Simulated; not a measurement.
# From three elastic constants to directional properties of Si7Ge

Computed with DFT PBE, scalar-relativistic, plane waves, PAW. Plane waves to 420 eV; Γ-centred k mesh 8×8×8; fixed occupations. No spin polarisation.

Relaxed structure:
```
Si Ge
1.0
     5.50091    0.00000    0.00000
     0.00000    5.50091    0.00000
     0.00000    0.00000    5.50091
Si Ge
7 1
Cartesian
  1.3914 1.3914 1.3914
  0.0000 2.7505 2.7505
  2.7505 2.7505 0.0000
  2.7505 0.0000 2.7505
  4.1095 1.3914 4.1095
  4.1095 4.1095 1.3914
  1.3914 4.1095 4.1095
  0.0000 0.0000 0.0000
```

With ions relaxed, on the cubic axes: C11 = 147.2, C12 = 54.1, C44 = 72.5 GPa. The density is 2.686 g/cm³. Zone-centre modes weren't checked beside this run.

Q: Is the crystal stable against strain, and how anisotropic is it?

A: Born's conditions hold: C11 + 2C12 = 255.4, C11 − C12 = 93.1 and C44 = 72.5 GPa are all positive. B = (C11 + 2C12)/3 = 85.1 GPa. The two shear moduli are C44 and C′ = (C11 − C12)/2 = 46.5 GPa, so Zener's ratio is A = C44/C′ = 1.56: the tetragonal shear C′ is the soft one, as in many fcc and bcc metals and zincblende crystals. The Cauchy pressure C12 − C44 is -18.4 GPa; it would vanish for pair forces between atoms on inversion centres at zero pressure, and a negative value is usual with directional bonding, though many-body forces give one in some ionic oxides too.

Q: Give the sound speeds along the three symmetry directions.

A: The Christoffel equation gives ρv² for each branch:
```csv
direction,branch,ρv²,GPa,v (m/s)
[100],L,C11,147.2,7403
[100],T (×2),C44,72.5,5196
[110],L,(C11 + C12 + 2C44)/2,173.1,8029
[110],"T, u ∥ [001]",C44,72.5,5196
[110],"T, u ∥ [1-10]",(C11 − C12)/2,46.5,4163
[111],L,(C11 + 2C12 + 4C44)/3,181.8,8227
[111],T (×2),(C11 − C12 + C44)/3,55.2,4533
```

In a piezoelectric crystal some branches stiffen further, which is left out.

Q: How does Young's modulus depend on direction?

A: Inverting gives S11 = 8.467, S12 = -2.275, S44 = 13.793 TPa⁻¹. Along a unit vector (l, m, n), 1/E = S11 − 2(S11 − S12 − S44/2)(l²m² + m²n² + n²l²), where the last bracket is 0, 1/4 and 1/3 for [100], [110] and [111]: E = 118, 153 and 169 GPa. With A > 1 the body diagonal is stiffest. For a film on (001), the biaxial modulus is C11 + C12 − 2C12²/C11 = 162 GPa and the normal strain is −2C12/C11 = -0.74 times the in-plane one.

Cost: 1 run of about 6.2 core-minutes, on AMD EPYC 9R45 (Zen 5) (shared hosts).

The elastic anisotropy follows from the tetrahedral sp³ network. A tetragonal shear leaves the bonds, which lie close to the ⟨111⟩ directions, almost unchanged in length to first order, so C′ mainly measures the resistance to bond-angle bending. The C44 shear also stretches and compresses bonds, although internal displacement of the sublattices relieves part of that cost. Tension along [111] likewise loads one set of bonds head-on, whereas along [100] all bonds are equally inclined and the network can yield largely by changing angles. Hence Young's modulus rises from 118 to 169 GPa, and the slowest listed wave is the [110] transverse branch governed by C′.

The three constants are somewhat lower than interpolation between measured values for Si and Ge would suggest, probably because PBE makes the bonds slightly too long and too soft. Stability against homogeneous strain does not show whether this ordered arrangement is favoured over a random alloy of the same composition.
